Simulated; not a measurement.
# EuPtGe3 (EuGe3Pt-type): equation of state

The task here is to estimate one member of a computed series from the others.

Computed with an electronic-structure code (DFT PBE+U (U_eff = 6 eV on Eu 4f), scalar-relativistic, plane waves, PAW, unless a step's input says otherwise).

2 further runs of the same task are left out: 2 that didn't finish. Runs told in other sessions of the task aren't counted.

**Starting point**

Symmetry: I4mm, No. 107, tetragonal system. Conventional cell: a = 4.528 Å, b = 4.528 Å, c = 10.184 Å, α = 90.00°, β = 90.00°, γ = 90.00°. Eu (site symmetry 4mm) has 12 Ge at 3.35 to 3.46 Å and 5 Pt at 3.54 to 3.59 Å in its first shell of neighbours. Ge (site symmetry 4mm) has 1 Pt at 2.48 Å and 4 Ge at 2.71 Å in its first shell of neighbours. Ge (site symmetry 2mm) is surrounded by 2 Pt at 2.53 Å and 2 Ge at 2.71 Å. Pt (site symmetry 4mm) has 5 Ge at 2.48 to 2.53 Å in its first shell of neighbours.

Coordinates:

```
Eu Ge Pt
1.0
    -2.26403    2.26403    5.09217
     2.26403   -2.26403    5.09217
     2.26403    2.26403   -5.09217
Eu Ge Pt
1 3 1
Direct
  0.00010 0.00010 0.00000
  0.40402 0.40402 0.00000
  0.75715 0.25715 0.50000
  0.25715 0.75715 0.50000
  0.64735 0.64735 0.00000
```

This cell comes from an earlier session at PBE+U (U_eff = 6 eV on Eu 4f): 20.881 Å³/atom at -0.01 GPa, on a 8×8×8 mesh.

Volume factors to run: 0.980, 1.020, 0.960, 1.040, 1.070, 1.100, 0.945.

Set-up of the first run:

Input file input.yaml:

```yaml
crystal:
  lattice:
    - [-2.2488377753, 2.2488377753, 5.0579956753]
    - [2.2488377753, -2.2488377753, 5.0579956753]
    - [2.2488377753, 2.2488377753, -5.0579956753]
  atoms:
    - { symbol: Eu, position: [9.84839e-05, 9.84839e-05, 0.0], spin: 7.63 }
    - { symbol: Ge, position: [0.4040197626, 0.4040197626, 0.0] }
    - { symbol: Ge, position: [0.7571506325, 0.2571506325, 0.5] }
    - { symbol: Ge, position: [0.2571506325, 0.7571506325, 0.5] }
    - { symbol: Pt, position: [0.6473504885, 0.6473504885, 0.0] }
basis:
  ecutwfc: 420
  ecutrho_ratio: 4
kpoints:
  mp_grid: { grid: [8, 8, 8] }
hamiltonian:
  xc: pbe
  hubbard:
    sites:
      - { species: Eu, l: f, u_eff: 6.0, starting_ns: start.occupation_matrices }
    ns_hold: { iters: 6 }
scf:
  occupations: { method: gaussian, width: 0.05 }
  lower_state_search: "off"
output:
  forces: true
  stress: true
  eigenvalues: true
  populations: true
magnetization:
  spin_polarized: true
relax:
  f_tol: 0.01
  max_steps: 40
  cell: { stress_tol: 0.1, fix: [volume] }
```

start.occupation_matrices holds the open shells' occupation matrices from the neighbouring geometry.

Launch:

```console
dft run input.yaml --threads 4 --pin off --max-ram 7168MiB --backend cpu --events-out ev --progress --plain --runs-dir out
```

Steps of the session up to this table: Volume × 0.980; Scaling the volume by 1.020; At 0.960 of the relaxed volume; At 1.040 of the relaxed volume; At 1.070 of the relaxed volume; Scaling the volume by 1.100; At 0.945 of the relaxed volume.

One table of the session follows, with a row left open; its other results are not shown here.

It belongs to the step «The fit». 

```
volume (Å³/atom)  energy (meV/atom)  pressure (GPa)  moment of atom 1 (μB)
          19.733              17.87            5.27                   6.92
          20.046               9.16            3.66                   6.92
          20.464               2.20            1.72                   6.93
          20.881               0.00           -0.01                   6.93
          21.299               2.04           -1.53                   6.94
          21.717               7.83           -2.88                   6.94
          22.343                  ?               ?                      ?
          22.969              43.74           -6.09                   6.96
```

Q: Estimate the row for volume (Å³/atom) = 22.343 from the others.

Worked estimate for «energy (meV/atom)». A straight line through the neighbours (21.717, 7.83) and (22.969, 43.74) gives 7.83 + (43.74 − 7.83) × (22.343 − 21.717) / (22.969 − 21.717) = 25.79; a parabola fitted to 3 rows on both sides gives 22.30.

**Answer.** energy (meV/atom): 22.65; pressure (GPa): -4.63; moment of atom 1 (μB): 6.95. In «energy (meV/atom)» the line misses by +3.14 and the parabola by -0.35.

Limits of these values: Warnings in the runs' records: filled band counts differ across k points, stability check not made.

Run times: 8 of the runs behind this (inputs of 5 atoms) took 93 s to 2.2 min of wall time each (median 1.9 min), on 4 threads of Arm Neoverse V2. The hosts were shared, so the times are rough. The program was a development build.
